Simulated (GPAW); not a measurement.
The system is Ta.

```
Ta
1.0
    -1.65128    1.65128    1.65128
     1.65128   -1.65128    1.65128
     1.65128    1.65128   -1.65128
Ta
1
Direct
  0.00000 0.00000 0.00000
```

```yaml
Program: GPAW 26.7.0
Task: relaxation of cell and atoms
Functional: PBEsol
Dispersion: D3(BJ)
Potentials_or_basis: PAW data sets generated in the run's folder for this functional
Cutoff: 600 eV
Basis: pw
k_mesh: 11 × 11 × 11
Occupations: fermi-dirac, width 0.05 eV
Spin: no spin polarisation
```

At the start: pressure -10.5 GPa; volume 18.01 Å³/atom.

How do energy, volume and symmetry change on relaxing?

Over 3 steps the energy falls by 32.1 meV/atom and the volume is 17.10 Å³/atom (-5.0 %); space group Im-3m (No. 229, to 0.05 Å).

Step by step:
| step | energy change (eV) | largest force (eV/Å) | pressure (GPa) | volume (Å³) |
| --- | --- | --- | --- | --- |
| 1 | 0.0000 | 0.0000 | -10.52 | 18.01 |
| 2 | -0.0321 | 0.0000 | -0.19 | 17.12 |
| 3 | -0.0321 | 0.0000 | 0.01 | 17.10 |

Final structure:
```yaml
crystal:
  lattice:
    - [-1.62312, 1.62312, 1.62312]
    - [1.62312, -1.62312, 1.62312]
    - [1.62312, 1.62312, -1.62312]
  atoms:
    - { symbol: Ta, position: [0.00000, 0.00000, 0.00000] }
```

Caveat: the real-space grid changes only in steps as the cell moves; pairwise dispersion overbinds metals, which lowers pressure and volume.

Run time: the PBEsol+D3(BJ) cell relaxation behind this needed 36 s on one thread of Intel Xeon Platinum 8488C (Sapphire Rapids). The host was shared, so the time is rough.
